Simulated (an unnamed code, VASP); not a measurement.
# Be36H (interstitial H in hcp Be, hop from a tetrahedral to the next octahedral site) in two plane-wave programs, part 2 of 2

Wanted: the spread between two codes on one cell, functional and k mesh. The unnamed-code run is a path of several images between two structures; VASP solves one of them, and the two are compared there.

VASP 6.6.1 and the unnamed code.

So far: Starting point; the unnamed code: path of images, PBE.

**3. VASP: single point, PBE**

Level of this step: VASP Kohn-Sham DFT of a periodic cell, PBE, VASP PAW PBE potentials, recommended; plane waves and PAW (Be, H) (VASP).

The same cell, functional, mesh and smearing now go to VASP, with its own data sets.

Lines of VASP's logs that name or quote its potential files are left out.

INCAR

```
ALGO = Normal
EDIFF = 1E-6
ENCUT = 520
GGA = PE
ISIF = 2
ISMEAR = -1
LASPH = T
LCHARG = F
LREAL = Auto
LWAVE = F
NBANDS = 60
NELM = 60
PREC = Accurate
SIGMA = 0.05
```

POSCAR

```
Be36H
1.0
    6.7867148200      0.0000000000      0.0000000000
   -3.3933574100      5.8774674500      0.0000000000
    0.0000000000      0.0000000000      7.1346091900
Be H
36 1
Direct
    0.1112691147      0.2224922573      0.1261488858
    0.2183769844      0.1034026994      0.3733402810
    0.1032813443      0.2184983602      0.6290350152
    0.2223708814      0.1113904935      0.8762265505
    0.1106840105      0.5563828346      0.1243560756
    0.2183770051      0.4486896818      0.3733402810
    0.1101074521      0.5569592733      0.6267163177
    0.2223709635      0.4446959549      0.8762265505
    0.1106840239      0.8880166576      0.1243560756
    0.2219427300      0.7778290631      0.3763680572
    0.1101075001      0.8868636099      0.6267163177
    0.2227779493      0.7782467600      0.8756098384
    0.4445745593      0.2224922573      0.1261488858
    0.5568378382      0.1102287687      0.3756591186
    0.4485682853      0.2184983602      0.6290350152
    0.5562613649      0.1108053776      0.8780192206
    0.4445744940      0.5557977186      0.1261488858
    0.5636639461      0.4486896818      0.3733402810
    0.4485683060      0.5637853426      0.6290350152
    0.5556764081      0.4446959549      0.8762265505
    0.4441673010      0.8889413756      0.1267654578
    0.5568378975      0.7803245257      0.3756591186
    0.4450026676      0.8893590725      0.6260072389
    0.5562613737      0.7791714780      0.8780192206
    0.7781252770      0.2228994054      0.1267654578
    0.8867420790      0.1102287687      0.3756591186
    0.7777075801      0.2220640116      0.6260072389
    0.8878953085      0.1108053776      0.8780192206
    0.7790500934      0.5563828346      0.1243560756
    0.8892375895      0.4451240304      0.3763680572
    0.7802030905      0.5569592733      0.6267163177
    0.8888199776      0.4442888067      0.8756098384
    0.7781253440      0.8889413756      0.1267654578
    0.8892377498      0.7778290631      0.3763680572
    0.7777076743      0.8893590725      0.6260072389
    0.8888200801      0.7782467600      0.8756098384
    0.3334726452      0.3335940210      0.5011876481
```

KPOINTS

```
k-points
0
Gamma
  5 5 4
```

PAW data sets: Be and H (PBE family, release 64).

Run with:

```console
$ mpirun -np 1 vasp_std > vasp.out
```

Numbers of over 12 decimals in the logs are rounded to 6 here.

Output:

```text
[banner, memory and clock lines left out]
POSCAR found type information on POSCAR BeH
[...]
LDA part: xc-table for (Slater+PW92), standard interpolation
 POSCAR, INCAR and KPOINTS ok, starting setup
[...]
entering main loop
N       E                     dE             d eps       ncg     rms          rms(c)
DAV:   1     0.919388311169E+02    0.91939E+02   -0.28476E+04  2040   0.104E+03
DAV:   2    -0.126642650352E+03   -0.21858E+03   -0.20390E+03  2664   0.187E+02
DAV:   3    -0.138094562785E+03   -0.11452E+02   -0.11105E+02  2560   0.359E+01
DAV:   4    -0.138283631603E+03   -0.18907E+00   -0.18804E+00  2516   0.537E+00
[...]
DAV:  11    -0.137044346720E+03   -0.20550E-06   -0.16064E-05  2376   0.123E-02    0.425E-03
DAV:  12    -0.137044351812E+03   -0.50915E-05   -0.26267E-06  1944   0.609E-03    0.847E-04
DAV:  13    -0.137044352405E+03   -0.59354E-06   -0.13241E-07  1396   0.157E-03
   1 F= -.13704435E+03 E0= -.13702447E+03  d E =-.397641E-01
```

From OUTCAR (step 3):

```text
 POSITION                                       TOTAL-FORCE (eV/Angst)
 -----------------------------------------------------------------------------------
      0.00016      1.30769      0.90002        -0.000097     -0.000056     -0.003709
      1.13118      0.60775      2.66364        -0.000000     -0.004897     -0.004453
     -0.04050      1.28422      4.48792        -0.004241     -0.002449      0.004453
      1.13118      0.65469      6.25153        -0.000000     -0.000111      0.003709
     -1.13683      3.27012      0.88723         0.000819     -0.000473     -0.002311
     -0.04050      2.63716      2.66364        -0.004241      0.002449     -0.004453
     -1.14269      3.27351      4.47138         0.002425     -0.001400     -0.000794
      0.00016      2.61369      6.25153        -0.000097      0.000056      0.003709
     -2.26218      5.21929      0.88723        -0.000000      0.000945     -0.002311
     -1.13319      4.57167      2.68524         0.000923      0.000533      0.004841
     -2.26218      5.21251      4.47138        -0.000000      0.002800     -0.000794
     -1.12894      4.57412      6.24713        -0.000713     -0.000412     -0.004020
      2.26221      1.30769      0.90002         0.000097     -0.000056     -0.003709
      3.40505      0.64787      2.68018        -0.002425      0.001400      0.000794
[...]
-----------------------------------------------------------------------------------
    total drift:                                0.000004      0.000037      0.000039

  FREE ENERGIE OF THE ION-ELECTRON SYSTEM (eV)
  ---------------------------------------------------
  free  energy   TOTEN  =      -137.0443524054 eV

  energy  without entropy=     -137.0045883101  energy(sigma->0) =     -137.02447036
```

The run ends at a pressure of 1.64 GPa, with forces up to 0.0066 eV/Å.

**4. Differences**

Known differences besides the potentials themselves: the cutoff is 420 eV in the unnamed code and 520 eV in VASP (PREC = Accurate, projectors in real space). Total energies have different zeros and are not compared.

The forces differ by 0.42 meV/Å r.m.s.; no other quantity is compared for this pair.

**5. Outcome**

```json
{
  "r.m.s. force difference (single point, PBE)": "0.42 meV/Å"
}
```

In words: The r.m.s. force difference is 0.42 meV/Å (single point, PBE), within the 12 meV/Å picked in this series as the mark of a large difference. How closely two codes agree says nothing of how well the functional describes the real material.

[Lines on the potential files, build, host, timing and source positions are cut from VASP's logs without a mark.]

[Logs are printed without paths, hosts, clocks, repeated set-up lines and the standing remarks that a program may print on its own settings, such as how far it seeks lower states.]

[Hosts, paths, dates, database ids (printed as entryN), source tags and the programs' standing remarks are cut or masked in the printed files.]

[VASP runs that did not converge can be left out without a line of their own.]
